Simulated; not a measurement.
## Property card for TaCo

All numbers below come from DFT r2SCAN, scalar-relativistic, plane waves, PAW.

Plane waves to 500 eV, a k mesh through Γ of 14×14×14 on the computed 2-atom cell and Gaussian smearing (0.10 eV); collinear spin from starting moments 0.2 1.86 μB.

The structure is relaxed at this level of theory with its symmetry kept. Whether it is the stable form of this composition wasn't checked.

```
Ta Co
1.0
     3.07131    0.00000    0.00000
     0.00000    3.07131    0.00000
     0.00000    0.00000    3.07131
Ta Co
1 1
Direct
  0.00000 0.00000 0.00000
  0.50000 0.50000 0.50000
```

| Item | Value |
| --- | --- |
| Space group | Pm-3m (No. 221) |
| Volume per atom | 14.49 Å³ |
| Formation energy from the elements' standard states (uncorrected) | -0.222 eV/atom |
| Generalised Kohn–Sham band gap | none (metal) |
| Density of states at the Fermi level | 0.53 states/eV per cell |
| Löwdin character within 0.5 eV of the Fermi level | Ta 5d 65 %, Co 3d 19 %, unprojected 13 % |
| Bulk modulus | 221 GPa |
| Its pressure derivative | 3.9 |
| Bader charges (e) | Ta (1 in the cell) 0.85, Co (1 in the cell) -0.85 |
| Total moment | 1.86 μB per cell |
| Site moments (μB; atoms counted from 1 over the whole cell) | Ta (atom 1) 0.18, Co (atom 2) 1.69 |

The state reached may not be the lowest one. Spin-orbit coupling is left out, which matters for the bands of heavy elements.

Only this magnetic start was tried.

Time and hardware: 8 of the runs behind this took 8.1 s to 2.1 min of wall time each (median 28 s), on one thread (processor not recorded). Among them: r2SCAN single point (4 runs), 27 to 28 s each; r2SCAN cell relaxation, 88 s. The times give a sense of scale, and aren't a controlled comparison. The program was a development build.
